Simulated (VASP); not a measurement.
A run of VASP 6.6.1:

The input INCAR:

```
PREC = Accurate
ENCUT = 520
EDIFF = 1E-6
ISMEAR = 0
SIGMA = 0.02
LREAL = F
LASPH = T
NELM = 100
ALGO = Fast
ISIF = 2
LWAVE = F
LCHARG = F
GGA = PE
NBANDS = 70
NELECT = 114.0
```

File KPOINTS:

```
regular mesh
0
Gamma
  3 3 3
```

POSCAR

```
AgSn4O8
1.0
   -4.8265175878      0.0000000000      3.2381666811
    4.8265175878      0.0000000000      3.2381666811
    0.0000000000      4.8283675482     -3.2381666811
Sn O Ag
4 8 1
Direct
    0.2149840181      0.7708703818      0.5111429774
    0.7391642295      0.2027497241      0.4671877696
    0.0171122260      0.0053969155      0.0339373153
    0.4508997265      0.4820812956     -0.0556136824
    0.0272142358      0.3231327705      0.3285455031
    0.4137831257      0.7828498677      0.2472087394
    0.8979646443      0.7485436468      0.2041376191
    0.4375806728      0.2046580132      0.1290884036
    0.5549929241      0.8073168402      0.8491650651
    0.0238340071      0.1927061552      0.7741580040
    1.0149566382      0.6654862705      0.7310266531
    0.4740574311      0.1975881135      0.6498149564
    0.6030453321      0.6128448686      0.4890791887
```

Potentials or basis: VASP PAW PBE potentials, release 64 (Sn_d, O, Ag).

Run with:

```console
$ cat potpaw_PBE.64/Sn_d/POTCAR potpaw_PBE.64/O/POTCAR potpaw_PBE.64/Ag/POTCAR > POTCAR
$ mpirun -np 1 vasp_std > vasp.out
```

Hardware: 1 thread of Intel(R) Xeon(R) 6975P-C (Granite Rapids), with other jobs on the host.

Question: How long does it take, and how much memory?

Answer: Run time: 2.2 min on 1 thread of Intel(R) Xeon(R) 6975P-C (Granite Rapids), with other jobs on the host, peak memory 0.37 GiB. Counts: scf iterations 16, k points 14.
